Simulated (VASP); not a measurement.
# CaF2 (Fluorite) (Fm-3m) in VASP: further runs

One crystal, CaF2 (Fluorite), is run at these levels: LDA; tasks: dielectric tensor, phonons.

Program: VASP 6.6.1. These are calculated values, not measurements. Logs are shortened: lines on timing, memory, paths and dates and some standing lists are left out, and cuts for length are marked.

### Step 1. Starting point

The structure is cubic, space group Fm-3m (No. 225). The conventional cell has a = 5.361 Å, b = 5.361 Å, c = 5.361 Å, α = 90.00°, β = 90.00°, γ = 90.00°. Around Ca (site symmetry m-3m) lie 8 F at 2.32 Å. F (site symmetry -43m) is surrounded by 4 Ca at 2.32 Å.

### Step 2. Dielectric tensor, LDA

Input file INCAR:

```
PREC     = Accurate       # precision mode
ENCUT    = 600            # plane-wave cutoff, eV
EDIFF    = 1E-8           # SCF threshold, eV
ISMEAR   = 0              # smearing method
SIGMA    = 0.03           # smearing width, eV
LREAL    = False          # projectors in reciprocal space
LASPH    = True           # aspherical terms in the spheres
NELM     = 80             # most SCF steps
ALGO     = Normal         # electronic algorithm
ISIF     = 2              # what is computed and relaxed
LWAVE    = False          # write WAVECAR
LCHARG   = False          # write CHGCAR
LEPSILON = True           # dielectric tensor by DFPT
KPAR     = 2
```

Input file KPOINTS:

```
Automatic mesh
0
Monkhorst-Pack
  14 14 14
```

Input file POSCAR:

```
CaF2                                    
1.0
    0.0000000000      2.6806930696      2.6806930696
    2.6806930696     -0.0000000000      2.6806930696
    2.6806930696      2.6806930696      0.0000000000
  Ca              F             
     1     2
Direct
     0.0000000000000000    0.0000000000000000    0.0000000000000000
     0.2500000000000000    0.2500000000000000    0.2500000000000000
     0.7500000000000000    0.7500000000000000    0.7500000000000000
```

Potentials or basis: VASP PAW LDA potentials, release 64 (Ca_sv, F).

On the command line:

```console
$ cat potpaw_LDA.64/Ca_sv/POTCAR potpaw_LDA.64/F/POTCAR > POTCAR
$ mpirun -np 2 vasp_std > vasp.out
```

OUTCAR:

```text
PREC = Accurate
   ENCUT = 600
   EDIFF = 1E-8
   ISMEAR = 0
   LREAL = False
   LASPH = True
   NELM = 80
   ISIF = 2
   LEPSILON = True

 ion  position               nearest neighbor table
   1  0.000  0.000  0.000-   3 2.32   3 2.32   3 2.32   2 2.32   3 2.32   2 2.32   2 2.32   2 2.32

   2  0.250  0.250  0.250-   1 2.32   1 2.32   1 2.32   1 2.32
   3  0.750  0.750  0.750-   1 2.32   1 2.32   1 2.32   1 2.32

  LATTYP: Found a face centered cubic cell.
 ALAT       =     5.3613861392

  Lattice vectors:

 A1 = (   0.0000000000,   2.6806930696,   2.6806930696)
 A2 = (   2.6806930696,   0.0000000000,   2.6806930696)
 A3 = (   2.6806930696,   2.6806930696,   0.0000000000)

Analysis of symmetry for initial positions (statically):
=====================================================================
 Subroutine PRICEL returns:
 Original cell was already a primitive cell.

 Routine SETGRP: Setting up the symmetry group for a
 face centered cubic supercell.

 Subroutine GETGRP returns: Found 48 space group operations
 (whereof 48 operations were pure point group operations)
 out of a pool of 48 trial point group operations.

The static configuration has the point symmetry O_h .

Analysis of symmetry for dynamics (positions and initial velocities):
=====================================================================
 Subroutine PRICEL returns:
 Original cell was already a primitive cell.

 Routine SETGRP: Setting up the symmetry group for a
 face centered cubic supercell.

 Subroutine GETGRP returns: Found 48 space group operations
 (whereof 48 operations were pure point group operations)
 out of a pool of 48 trial point group operations.

The dynamic configuration has the point symmetry O_h .

 Subroutine INISYM returns: Found 48 space group operations
 (whereof 48 operations are pure point group operations),
 and found     1 'primitive' translations

----------------------------------------------------------------------------------------

                                     Primitive cell

  volume of cell :      38.5275

  direct lattice vectors                    reciprocal lattice vectors
     0.000000000  2.680693070  2.680693070    -0.186518929  0.186518929  0.186518929
     2.680693070  0.000000000  2.680693070     0.186518929 -0.186518929  0.186518929
     2.680693070  2.680693070  0.000000000     0.186518929  0.186518929 -0.186518929

  length of vectors
     3.791072496  3.791072496  3.791072496     0.323060261  0.323060261  0.323060261

  position of ions in fractional coordinates (direct lattice)
     0.000000000  0.000000000  0.000000000
     0.250000000  0.250000000  0.250000000
     0.750000000  0.750000000  0.750000000

  ion indices of the primitive-cell ions
   primitive index   ion index
                 1           1
                 2           2
                 3           3

----------------------------------------------------------------------------------------

 KPOINTS: Automatic mesh

Automatic generation of k-mesh.
 Grid dimensions read from file:
 generate k-points for:   14   14   14

 Generating k-lattice:

  Cartesian coordinates                     Fractional coordinates (reciprocal lattice)
    -0.013322781  0.013322781  0.013322781     0.071428571  0.000000000  0.000000000
     0.013322781 -0.013322781  0.013322781     0.000000000  0.071428571  0.000000000
     0.013322781  0.013322781 -0.013322781     0.000000000  0.000000000  0.071428571

  Length of vectors
     0.023075733  0.023075733  0.023075733
[... 77 lines left out ...]
  Thomas-Fermi vector in A             =   2.521339
   LORBIT       =      0    0 simple, 1 ext, 2 COOP (PROOUT), +10 PAW based schemes
   GGA     = CA    functional components
   LHFCALC =     F    Hartree Fock is set to
   AEXX    =    0.0000 exact exchange contribution
   IVDW    =     0    specifies the selected vdW correction
   LEPSILON=     T    determine dielectric tensor
   LRPA    =     F    only Hartree local field effects (RPA)
 non-spin polarized calculation
 Gauss-broadening in eV      SIGMA  =   0.03
  energy-cutoff  :      600.00
  volume of cell :       38.53
 maximum number of plane-waves:      1307
   NGX = 15   NGY = 15   NGZ = 15

--------------------------------------- Ionic step        1  -------------------------------------------

 number of electron      23.9999987 magnetization

 E-fermi :  -0.9356     XC(G=0): -10.6539

 val. band max:       -1.0593805205   @ k =  -0.4643  -0.4643   0.0357
 cond. band min:       6.2240353600   @ k =   0.0357   0.0357   0.0357
 fundamental gap:      7.2834158806
 Fermi energy:        -0.9355971180

 k-point     1 :       0.0357    0.0357    0.0357
  band No.  band energies     occupation
      1     -36.2249      2.00000
      2     -20.7251      2.00000
      3     -19.8142      2.00000
      4     -17.4660      2.00000
      5     -17.4660      2.00000
      6     -17.4583      2.00000
[... 433 lines left out ...]
      3     -20.1295      2.00000
      4     -17.5046      2.00000
      5     -17.4677      2.00000
      6     -17.0817      2.00000
[... 8 lines left out ...]
     15       8.5338      0.00000
     16       9.9446      0.00000

 [... further k-points ...]

  FORCE on cell =-STRESS in cart. coord.  units (eV):
  Direction    XX          YY          ZZ          XY          YZ          ZX
  --------------------------------------------------------------------------------------
  -------------------------------------------------------------------------------------
  Total       -0.3651968     -0.3651968     -0.3651968     -0.0000000      0.0000000      0.0000000
  in kB      -15.1868016    -15.1868016    -15.1868016     -0.0000000      0.0000000      0.0000000
  external PRESSURE =     -15.1868016 kB  Pullay stress =       0.0000000 kB

 VOLUME and BASIS-vectors are now :
 -----------------------------------------------------------------------------
  energy-cutoff  :      600.00
  volume of cell :       38.53
      direct lattice vectors                 reciprocal lattice vectors
     0.000000000  2.680693070  2.680693070    -0.186518929  0.186518929  0.186518929
     2.680693070  0.000000000  2.680693070     0.186518929 -0.186518929  0.186518929
     2.680693070  2.680693070  0.000000000     0.186518929  0.186518929 -0.186518929

 POSITION                                       TOTAL-FORCE (eV/Angst)
 -----------------------------------------------------------------------------------
      0.00000      0.00000      0.00000        -0.000000      0.000000     -0.000000
      1.34035      1.34035      1.34035         0.000000      0.000000     -0.000000
      4.02104      4.02104      4.02104        -0.000000     -0.000000      0.000000
 -----------------------------------------------------------------------------------
    total drift:                                0.000000     -0.000000      0.000000

  FREE ENERGIE OF THE ION-ELECTRON SYSTEM (eV)
  ---------------------------------------------------
  free  energy   TOTEN  =       -19.0107118023 eV

  energy  without entropy=      -19.0107118023  energy(sigma->0) =      -19.01071180

 HEAD OF MICROSCOPIC STATIC DIELECTRIC TENSOR (INDEPENDENT PARTICLE, excluding Hartree and local field effects)
 ------------------------------------------------------
           2.467730    -0.000000     0.000000
           0.000000     2.467730     0.000000
          -0.000000     0.000000     2.467730
 ------------------------------------------------------

 Free energy of the ion-electron system (eV)
  ---------------------------------------------------
  ---------------------------------------------------
  free energy    TOTEN  =        -0.15241578 eV

  energy without entropy =       -0.15241578

------------------------ aborting loop because EDIFF is reached ----------------------------------------

--------------------------------------- Ionic step        2  -------------------------------------------

------------------------ aborting loop because EDIFF is reached ----------------------------------------

--------------------------------------- Ionic step        3  -------------------------------------------

 Free energy of the ion-electron system (eV)
  ---------------------------------------------------
  ---------------------------------------------------
  free energy    TOTEN  =        -0.15241583 eV

  energy without entropy =       -0.15241583

------------------------ aborting loop because EDIFF is reached ----------------------------------------

 PIEZOELECTRIC TENSOR FIELD DIRECTION 3  (e Angst)
 -----------------------------------------------------------------------------
     0.00010  0.00000  0.00000           (  0.00000  0.00000  0.00000)
     0.00000  0.00010  0.00000           (  0.00000  0.00000  0.00000)
     0.00000 -0.00000 -0.00015           (  0.00000  0.00000 -0.00001)

 PIEZOELECTRIC TENSOR FIELD DIRECTION 3  (C/m^2)
 -----------------------------------------------------------------------------
     0.00004  0.00000  0.00000
     0.00000  0.00004  0.00000
     0.00000 -0.00000 -0.00006

 MACROSCOPIC STATIC DIELECTRIC TENSOR (including local field effects in DFT)
 ------------------------------------------------------
           2.349212    -0.000000    -0.000000
          -0.000000     2.349212    -0.000000
          -0.000000     0.000000     2.349212
 ------------------------------------------------------

 PIEZOELECTRIC TENSOR (including local field effects)  for field in x, y, z        (e  Angst)
          XX          YY          ZZ          XY          YZ          ZX
  --------------------------------------------------------------------------------
  x     0.00000     0.00000     0.00000     0.00000     0.00000     0.00000
  y     0.00000     0.00000     0.00000     0.00000     0.00000     0.00000
  z     0.00000     0.00000     0.00000     0.00000     0.00000     0.00000

 PIEZOELECTRIC TENSOR (including local field effects)  for field in x, y, z        (C/m^2)
          XX          YY          ZZ          XY          YZ          ZX
  --------------------------------------------------------------------------------
  x     0.00000     0.00000     0.00000     0.00000     0.00000     0.00000
  y     0.00000     0.00000     0.00000     0.00000     0.00000     0.00000
  z     0.00000     0.00000     0.00000     0.00000     0.00000     0.00000

 BORN EFFECTIVE CHARGES (including local field effects) (in |e|, cummulative output)
 ---------------------------------------------------------------------------------
 ion    1
    1     2.37326     0.00000     0.00000
    2     0.00000     2.37326     0.00000
    3     0.00000     0.00000     2.37326
 ion    2
    1    -1.18663     0.00000     0.00000
    2     0.00000    -1.18663     0.00000
    3     0.00000     0.00000    -1.18663
 ion    3
    1    -1.18663     0.00000     0.00000
    2     0.00000    -1.18663     0.00000
    3     0.00000     0.00000    -1.18663
```

Run time: 39 min. Hardware: 2 MPI ranks of Intel Xeon Platinum 8259CL at 2.50GHz (Skylake/Cascade Lake), shared host; peak memory 1.2 GiB.

Results:

```yaml
Electronic_dielectric_tensor_diagonal: 2.35
Born_charges_mean_of_the_diagonal: Ca +2.37; F -1.19 e
```

Electronic dielectric tensor:
```
2.35 0.00 0.00
0.00 2.35 0.00
0.00 0.00 2.35
```

Born effective charge tensors (e):
atom 1, Ca
```
2.37 0.00 0.00
0.00 2.37 0.00
0.00 0.00 2.37
```
atom 2, F
```
-1.19  0.00  0.00
 0.00 -1.19  0.00
 0.00  0.00 -1.19
```
atom 3, F
```
-1.19  0.00  0.00
 0.00 -1.19  0.00
 0.00  0.00 -1.19
```

(Part 1 of 2 ends here.)
